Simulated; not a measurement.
# AlGaN₂: consecutive steps of a trajectory

Computed with DFT PBE, scalar-relativistic, plane waves, PAW. Settings: plane waves to 420 eV, k-mesh 2×2×2 (shifted by 0.5, 0.5, 0.5 steps), Fermi–Dirac smearing 0.26 eV. The mesh is coarse. No spin polarisation.

32 atoms, starting at 1.06 times the perfect crystal's volume (space group P-4m2); Langevin thermostat at 3000 K (friction 0.02 fs⁻¹), fixed cell; 145 steps of 2 fs. The run is short and not equilibrated.

Positions in Å, velocities in 0.01 Å/fs, forces in eV/Å; dE is the potential energy from the first frame shown.

```xyz
32
Lattice="0.0000 -6.4608 4.5507 0.0000 6.4608 4.5507 -6.4608 0.0000 -4.5507" Properties=species:S:1:pos:R:3:v100:R:3:forces:R:3 pbc="T T T" time_fs=192.00 dE_eV=0.0000 T_K=3429
Al   -1.6032   -1.5464    2.4300   -0.1093    0.2559    0.1886   -0.5960   -0.2400   -0.7431
Al   -1.7350    2.0811    2.1521    1.0018    0.2636    0.7190    2.1959   -2.4353    1.7201
Al   -1.8628   -4.9212    2.2613    0.0232    2.0842   -2.4515    1.6015    1.1067   -0.2404
Al   -1.7760   -1.5983    6.8878    0.0639    0.1982    0.4046    0.8686    0.1137   -0.1863
Al   -4.7384   -1.3477    2.0102    2.5394    0.1559    0.9675   -2.6873   -1.3653    3.7865
Al   -4.9534   -4.5575    2.4454    0.1347    0.4136   -0.8363    0.8081    0.2353   -1.1750
Al   -4.9831    1.4463    1.9419    1.3840   -0.6237   -1.6354    1.0981    2.1194    6.1129
Al   -5.0311   -1.0892   -2.3865    0.6845   -0.0415    0.0199    1.7269   -3.0099    0.3030
Ga    0.2808   -3.1765    4.2226    0.1229    0.4902   -0.1046   -2.8444    0.5318    3.3639
Ga   -0.0608    0.2937    4.4560    0.0714   -0.0282    0.7712   -2.0248   -1.4337    2.0896
Ga   -0.2604    0.2461   -0.1986   -1.0528   -0.3260   -0.3203    3.4282   -0.2972    2.5153
Ga   -0.1255    3.3818    4.8752    0.0043    0.7218    1.1181    0.4572    1.8625   -2.1725
Ga   -3.4192    3.1729   -0.1752    0.2315   -0.2579   -0.2235    1.3336    1.5542    1.6132
Ga   -3.3449    0.2124    0.2393    0.3792   -0.9850   -0.0249    0.6701   -1.7732   -2.0165
Ga   -3.3697   -0.2670    4.3881    1.3809   -0.6428    0.2226    0.9089    2.8038    0.6024
Ga   -3.0961   -3.3066    0.0837    0.4412   -0.2855    0.6983   -5.7813   -1.6048    0.0269
N    -1.6488   -3.3858    3.3990   -1.3309    1.9145   -2.7462   -0.3411    1.6969    0.0644
N    -1.5566    0.2358    3.2707   -0.4273   -0.2103    2.7361   -2.2336   -1.0326   -0.1516
N    -1.7307   -0.0081    7.8553    1.1335   -0.2618    0.4545   -1.5590    0.6174    0.6471
N    -1.7509    3.3361    3.6179   -0.8209    1.3761    0.6282    5.1532    0.9860   -5.0970
N    -5.0642   -2.8332    3.6368    0.1058    0.2971   -0.4205    0.3556   -2.0763   -2.4250
N    -5.0379    0.2166   -1.1236   -1.0578    0.8500   -1.0769    3.3211    1.6868   -0.3758
N    -4.9082    0.0998    3.2727    0.3840   -0.8797    1.5705   -0.2487   -0.6912   -0.5761
N    -4.7681    3.1143    3.2385    0.1563   -2.2725    0.1283    2.2636    0.9117   -1.7650
N    -3.3151   -1.9248    1.2263    2.3299   -1.6287    3.0691    3.1319    4.1578    1.2788
N    -3.3952    1.9142    1.3829   -1.5083    1.4249    2.7703    2.4131   -1.2730   -3.5252
N    -3.3274   -4.7804    1.2136    0.6398    1.7691   -0.0661   -0.7069   -1.4197    0.9074
N    -3.3508    4.9207    1.2920   -2.2661   -0.7327   -0.7607    0.2517    0.0877   -1.0415
N    -6.2020   -1.4613    1.0337    1.2285   -1.1146    4.1256   -3.9460    0.1407   -1.2077
N    -6.1902    1.8198   -3.4516   -0.6123    0.5014    0.6926   -4.0146   -0.2244   -0.4603
N    -6.4855    1.8250    1.2553    0.6702   -1.0611    0.7758   -4.0740   -2.2293   -1.1779
N    -6.5782   -1.4066   -3.2777   -1.6965   -0.2682   -1.1264   -0.9295    0.4939   -0.6947
32
Lattice="0.0000 -6.4608 4.5507 0.0000 6.4608 4.5507 -6.4608 0.0000 -4.5507" Properties=species:S:1:pos:R:3:v100:R:3:forces:R:3 pbc="T T T" time_fs=194.00 dE_eV=0.8040 T_K=3252
Al   -1.6033   -1.5420    2.4306    0.0922    0.1923   -0.1239   -0.6412   -0.2084   -0.6502
Al   -1.7110    2.0840    2.1654    1.3804    0.0308    0.6042    1.7192   -2.3220    1.5564
Al   -1.8641   -4.8750    2.2128   -0.1295    2.5036   -2.3625    2.3894    0.1821    0.9629
Al   -1.7717   -1.5921    6.8965    0.3547    0.4168    0.4585    0.6023    0.0059   -0.4214
Al   -4.6911   -1.3469    2.0286    2.1803   -0.0676    0.8836   -2.9968   -1.1909    4.0377
Al   -4.9504   -4.5477    2.4261    0.1678    0.5717   -1.0821    0.8208    0.3328   -0.8586
Al   -4.9587    1.4342    1.9180    1.0215   -0.6255   -0.7207   -0.0657    1.1187    6.9626
Al   -5.0166   -1.0924   -2.3829    0.7338   -0.2707    0.3261    0.7147   -2.9645   -0.1506
Ga    0.2859   -3.1665    4.2213    0.3865    0.5137   -0.0301   -2.8702    0.4951    3.3353
Ga   -0.0583    0.2918    4.4733    0.1809   -0.1581    0.9588   -1.7606   -1.5540    2.1290
Ga   -0.2785    0.2369   -0.2034   -0.7445   -0.5971   -0.1490    4.2241   -0.1642    2.8546
Ga   -0.1245    3.3980    4.8988    0.1052    0.8803    1.2444    0.6287    1.0829   -2.4002
Ga   -3.4154    3.1667   -0.1786    0.1474   -0.3542   -0.1167    1.0287    1.5199    1.5828
Ga   -3.3380    0.1926    0.2384    0.3139   -0.9928   -0.0616    0.6699   -1.4243   -1.9282
Ga   -3.3447   -0.2772    4.3929    1.1133   -0.3748    0.2489    0.5824    2.8516    0.4927
Ga   -3.0893   -3.3120    0.0979    0.2401   -0.2423    0.7171   -5.7352   -1.2212   -0.2676
N    -1.6725   -3.3448    3.3453   -1.0109    2.1617   -2.5828    0.0588    1.4125    0.6620
N    -1.5698    0.2287    3.3241   -0.8837   -0.5085    2.5818   -2.1360   -1.0753   -0.4272
N    -1.7131   -0.0157    7.8687    0.5721   -0.4546    0.8242   -2.4834    1.2477   -0.2689
N    -1.7599    3.3623    3.6192   -0.0761    1.2333   -0.4920    5.2189    0.7800   -5.0307
N    -5.0651   -2.8302    3.6274   -0.1951   -0.0158   -0.5064    0.3985   -2.2980   -2.1396
N    -5.0594    0.2289   -1.1456   -1.0922    0.3687   -1.1091    3.3144    1.4944   -0.2522
N    -4.9002    0.0845    3.3021    0.4168   -0.6292    1.3531   -0.1552   -0.3546   -0.8418
N    -4.7632    3.0704    3.2421    0.3269   -2.0893    0.2550    2.1329    1.1985   -1.4345
N    -3.2689   -1.9598    1.2940    2.2737   -1.8867    3.6597    3.0300    3.9919    0.7317
N    -3.4242    1.9386    1.4318   -1.2465    1.0420    2.0667    4.5463   -0.7721   -4.1684
N    -3.3157   -4.7542    1.2217    0.4793    0.8155    0.8587   -1.4214   -1.8810    0.6945
N    -3.4021    4.9020    1.2733   -2.7954   -1.1261   -1.0775    1.3019    0.1389   -0.5848
N    -6.1820   -1.4808    1.1128    0.7499   -0.8279    3.7384   -4.2348    0.2530   -1.9187
N    -6.2052    1.8304   -3.4421   -0.8991    0.5574    0.2466   -4.1718   -0.3034   -0.6370
N    -6.4687    1.7998    1.2731    0.9613   -1.4032    0.9703   -4.6727   -1.3910   -1.6873
N    -6.6136   -1.4086   -3.3010   -1.7862    0.1048   -1.1501   -0.0369    1.0188    0.0658
32
Lattice="0.0000 -6.4608 4.5507 0.0000 6.4608 4.5507 -6.4608 0.0000 -4.5507" Properties=species:S:1:pos:R:3:v100:R:3:forces:R:3 pbc="T T T" time_fs=196.00 dE_eV=1.5085 T_K=3292
Al   -1.6016   -1.5394    2.4302    0.0775    0.0722    0.0887   -0.5964    0.0749   -0.4967
Al   -1.6823    2.0835    2.1746    1.4753   -0.0837    0.3035    1.2142   -2.1799    1.3878
Al   -1.8638   -4.8233    2.1646    0.1949    2.6379   -2.4119    3.4473   -0.5286    2.2504
Al   -1.7658   -1.5847    6.9080    0.2282    0.3264    0.6761    0.3965   -0.0708   -0.6916
Al   -4.6550   -1.3505    2.0485    1.4217   -0.2878    1.1090   -3.0860   -1.0402    4.0811
Al   -4.9490   -4.5355    2.4034   -0.0351    0.6463   -1.1802    0.6775    0.2232   -0.6149
Al   -4.9351    1.4215    1.9112    1.2938   -0.6782    0.0620   -1.2519    0.2391    7.4131
Al   -5.0019   -1.1033   -2.3719    0.7064   -0.8215    0.7630   -0.0319   -2.8995   -0.5413
Ga    0.2937   -3.1571    4.2228    0.3947    0.4216    0.1844   -2.7114    0.4159    3.1334
Ga   -0.0556    0.2877    4.4941    0.0868   -0.2578    1.1200   -1.5263   -1.6333    1.9480
Ga   -0.2913    0.2262   -0.2070   -0.5338   -0.4711   -0.2086    4.7564   -0.0509    3.0734
Ga   -0.1230    3.4158    4.9245    0.0457    0.8963    1.3248    0.8150    0.3526   -2.6455
Ga   -3.4129    3.1595   -0.1812    0.0950   -0.3686   -0.1450    0.7238    1.5522    1.5239
Ga   -3.3330    0.1723    0.2353    0.1824   -1.0290   -0.2499    0.6523   -1.1445   -1.8814
Ga   -3.3271   -0.2834    4.3973    0.6384   -0.2419    0.1895    0.3452    2.8308    0.4898
Ga   -3.0861   -3.3137    0.1114    0.0888    0.0722    0.6296   -5.2275   -0.9221   -0.7115
N    -1.6966   -3.2930    3.2925   -1.3705    2.9875   -2.6571    0.4713    0.8542    1.2761
N    -1.5930    0.2225    3.3794   -1.4173   -0.1032    2.9387   -1.8260   -1.0726   -0.6905
N    -1.7123   -0.0262    7.8887   -0.5441   -0.5683    1.1298   -3.0960    1.6987   -0.9043
N    -1.7599    3.3936    3.6071    0.0365    1.8603   -0.6699    4.7035    0.3723   -4.3862
N    -5.0734   -2.8411    3.6131   -0.6262   -1.0830   -0.8971    0.5044   -2.4230   -1.8584
N    -5.0782    0.2284   -1.1662   -0.7941   -0.4151   -0.9381    3.1582    1.5301   -0.0416
N    -4.8913    0.0755    3.3331    0.4750   -0.2611    1.7268   -0.1662   -0.2056   -1.1077
N    -4.7499    3.0311    3.2389    0.9712   -1.8270   -0.5427    1.7345    1.5195   -0.8832
N    -3.2202   -1.9931    1.3669    2.5651   -1.4541    3.5872    2.5653    3.7905    0.1009
N    -3.4476    1.9618    1.4667   -0.9636    1.3199    1.3957    6.4794   -0.2084   -4.6201
N    -3.3053   -4.7420    1.2453    0.4950    0.4093    1.4455   -2.4543   -1.9449   -0.0360
N    -3.4526    4.8860    1.2462   -2.1889   -0.4762   -1.6076    2.1799    0.1135   -0.2236
N    -6.1683   -1.5008    1.1803    0.6072   -1.1652    2.9821   -4.3546    0.3251   -2.4088
N    -6.2350    1.8310   -3.4437   -2.0705   -0.4992   -0.3989   -4.0288   -0.2753   -0.5673
N    -6.4540    1.7709    1.2919    0.4864   -1.4249    0.8824   -5.0788   -0.6070   -2.0312
N    -6.6445   -1.3969   -3.3240   -1.2616    1.0833   -1.1051    0.6111    1.3140    0.6639
32
Lattice="0.0000 -6.4608 4.5507 0.0000 6.4608 4.5507 -6.4608 0.0000 -4.5507" Properties=species:S:1:pos:R:3:v100:R:3:forces:R:3 pbc="T T T" time_fs=198.00 dE_eV=1.7848 T_K=3078
Al   -1.6013   -1.5386    2.4331   -0.0350    0.0416    0.1998   -0.2750    0.8043   -0.4340
Al   -1.6561    2.0786    2.1798    1.1284   -0.3921    0.2157    0.8129   -1.9988    1.2524
Al   -1.8604   -4.7661    2.1255    0.1818    3.0681   -1.4617    4.2594   -1.0253    3.1414
Al   -1.7602   -1.5778    6.9207    0.3299    0.3652    0.5852    0.2911    0.0046   -1.0134
Al   -4.6290   -1.3584    2.0749    1.1789   -0.5055    1.5243   -3.0073   -1.0462    3.8098
Al   -4.9516   -4.5213    2.3850   -0.2370    0.7686   -0.6624    0.3739   -0.0419   -0.6034
Al   -4.9060    1.4064    1.9195    1.5666   -0.8491    0.7641   -2.6166   -0.2545    7.3757
Al   -4.9931   -1.1219   -2.3551    0.1577   -1.0299    0.9038   -0.4172   -2.7595   -0.8901
Ga    0.3034   -3.1491    4.2271    0.5778    0.3779    0.2375   -2.4029    0.2937    2.8470
Ga   -0.0532    0.2813    4.5159    0.1614   -0.3777    1.0536   -1.3670   -1.7111    1.6107
Ga   -0.2993    0.2175   -0.2104   -0.2551   -0.3995   -0.1288    4.8516    0.0134    3.0756
Ga   -0.1234    3.4323    4.9494   -0.0836    0.7473    1.1591    0.9951   -0.1239   -2.8525
Ga   -3.4124    3.1545   -0.1821   -0.0439   -0.1297    0.0542    0.5413    1.5985    1.4780
Ga   -3.3310    0.1522    0.2296    0.0173   -0.9828   -0.3110    0.6404   -0.9243   -1.8757
Ga   -3.3152   -0.2896    4.3994    0.5560   -0.3797    0.0244    0.1566    2.8107    0.6542
Ga   -3.0879   -3.3103    0.1247   -0.2577    0.2686    0.6923   -4.3506   -0.7247   -1.3169
N    -1.7212   -3.2303    3.2389   -1.0685    3.2159   -2.6507    0.8465   -0.0685    2.0096
N    -1.6264    0.2214    3.4381   -1.8853   -0.0123    2.9066   -1.2842   -1.0590   -1.0155
N    -1.7259   -0.0292    7.9029   -0.8177    0.2885    0.2723   -3.2356    1.9396   -1.1052
N    -1.7493    3.4280    3.5833    0.9566    1.5449   -1.6350    3.7177   -0.2634   -3.2378
N    -5.0814   -2.8676    3.5968   -0.1679   -1.5644   -0.7215    0.5415   -2.3650   -1.6114
N    -5.0926    0.2247   -1.1852   -0.6679    0.0458   -0.9412    2.8824    1.6005    0.2471
N    -4.8826    0.0697    3.3661    0.3865   -0.3140    1.5444   -0.2643   -0.1690   -1.4374
N    -4.7297    2.9908    3.2301    1.0071   -2.1750   -0.2919    1.1295    1.8919   -0.2027
N    -3.1658   -2.0154    1.4324    2.8029   -0.7865    2.9174    1.5313    3.6961   -0.5530
N    -3.4566    1.9810    1.4792    0.1456    0.6304   -0.1661    7.6644    0.1781   -4.9072
N    -3.3049   -4.7398    1.2716   -0.5217   -0.1794    1.1370   -3.3165   -1.7687   -0.7758
N    -3.4945    4.8773    1.2174   -1.9621   -0.4098   -1.2472    2.7052   -0.0235    0.0692
N    -6.1633   -1.5253    1.2333   -0.0906   -1.2820    2.3000   -4.1599    0.4043   -2.6463
N    -6.2842    1.8205   -3.4528   -2.8175   -0.5349   -0.4961   -3.5303   -0.1199   -0.2797
N    -6.4504    1.7387    1.3025   -0.0998   -1.7610    0.1888   -4.6929   -0.0157   -1.9176
N    -6.6679   -1.3703   -3.3458   -1.0526    1.5750   -1.0420    0.9796    1.2272    1.1050
```

Task: What is the next frame? The thermostat's random kicks make it one of many possible.

Result:
```xyz
32
Lattice="0.0000 -6.4608 4.5507 0.0000 6.4608 4.5507 -6.4608 0.0000 -4.5507" Properties=species:S:1:pos:R:3:v100:R:3:forces:R:3 pbc="T T T" time_fs=200.00 dE_eV=1.7037 T_K=3069
Al   -1.5998   -1.5396    2.4339    0.2134   -0.0946   -0.1204    0.3398    2.1442   -0.4158
Al   -1.6335    2.0661    2.1823    1.1237   -0.8486    0.0273    0.5102   -1.7557    1.1349
Al   -1.8522   -4.7049    2.1009    0.6357    3.0409   -0.9917    4.2146   -1.4099    3.3618
Al   -1.7526   -1.5673    6.9309    0.4352    0.6967    0.4218    0.2462    0.2177   -1.3829
Al   -4.6072   -1.3717    2.1052    1.0054   -0.8272    1.4837   -3.1083   -1.1538    3.3078
Al   -4.9550   -4.5064    2.3752   -0.1202    0.7082   -0.3254    0.0172   -0.4217   -0.7352
Al   -4.8770    1.3846    1.9426    1.3006   -1.3326    1.5298   -3.5027   -0.2391    6.8772
Al   -4.9932   -1.1462   -2.3379   -0.1728   -1.3978    0.8014   -0.5184   -2.5256   -1.1495
Ga    0.3128   -3.1411    4.2312    0.3744    0.4236    0.1685   -2.1789    0.1760    2.7034
Ga   -0.0508    0.2761    4.5387    0.0817   -0.1527    1.2193   -1.2255   -1.8810    1.0509
Ga   -0.3023    0.2102   -0.2121   -0.0518   -0.3271   -0.0474    4.5326    0.0447    2.8515
Ga   -0.1255    3.4467    4.9707   -0.1280    0.6837    0.9648    1.1734   -0.4624   -3.0625
Ga   -3.4110    3.1537   -0.1808    0.1880    0.0509    0.0746    0.4374    1.6180    1.4960
Ga   -3.3292    0.1344    0.2220    0.1590   -0.7924   -0.4526    0.5959   -0.7085   -1.8790
Ga   -3.3072   -0.2976    4.3987    0.2359   -0.4246   -0.0827   -0.0621    2.7439    1.0131
Ga   -3.0912   -3.3062    0.1373   -0.0562    0.1475    0.5547   -3.3730   -0.5842   -1.9234
N    -1.7418   -3.1591    3.1914   -0.9760    3.8045   -2.0420    1.1093   -1.5271    2.8750
N    -1.6644    0.2149    3.4959   -1.8652   -0.6235    2.8391   -0.5075   -0.9424   -1.4157
N    -1.7499   -0.0139    7.9058   -1.5570    1.2458    0.0343   -2.8851    1.9614   -0.9446
N    -1.7253    3.4582    3.5470    1.3636    1.4194   -1.8921    2.5083   -1.0059   -1.7607
N    -5.0848   -2.9086    3.5795   -0.1713   -2.5167   -0.9913    0.5268   -2.0766   -1.3534
N    -5.1010    0.2235   -1.2083   -0.2028   -0.1646   -1.3433    2.4390    1.5953    0.7025
N    -4.8741    0.0616    3.3953    0.4578   -0.4958    1.3580   -0.4404   -0.1911   -1.7511
N    -4.7126    2.9510    3.2239    0.6674   -1.7795   -0.2869    0.6466    2.2310    0.3483
N    -3.1086   -2.0247    1.4863    2.8252   -0.1495    2.4145    0.1420    3.5290   -1.3911
N    -3.4509    1.9946    1.4772    0.4370    0.7253   -0.0376    7.7567    0.1975   -4.9755
N    -3.3222   -4.7472    1.2973   -1.1976   -0.5416    1.4126   -3.2654   -1.4187   -1.1381
N    -3.5318    4.8742    1.1945   -1.7541    0.0853   -1.0350    3.0042   -0.2308    0.2554
N    -6.1723   -1.5544    1.2753   -0.7694   -1.6198    1.8956   -3.5810    0.5420   -2.6304
N    -6.3374    1.8080   -3.4630   -2.4609   -0.7056   -0.4964   -2.9288    0.0470   -0.0043
N    -6.4574    1.7031    1.3032   -0.5432   -1.7586   -0.0845   -3.7707    0.5408   -1.4319
N    -6.6817   -1.3418   -3.3621   -0.3169    1.2541   -0.5791    1.1473    0.9459    1.3672
```

Cost: 1 run of about 110 core-minutes (earlier runs that led there not counted), on Intel Xeon Processor @ 2.50GHz (Skylake/Cascade Lake) (shared hosts).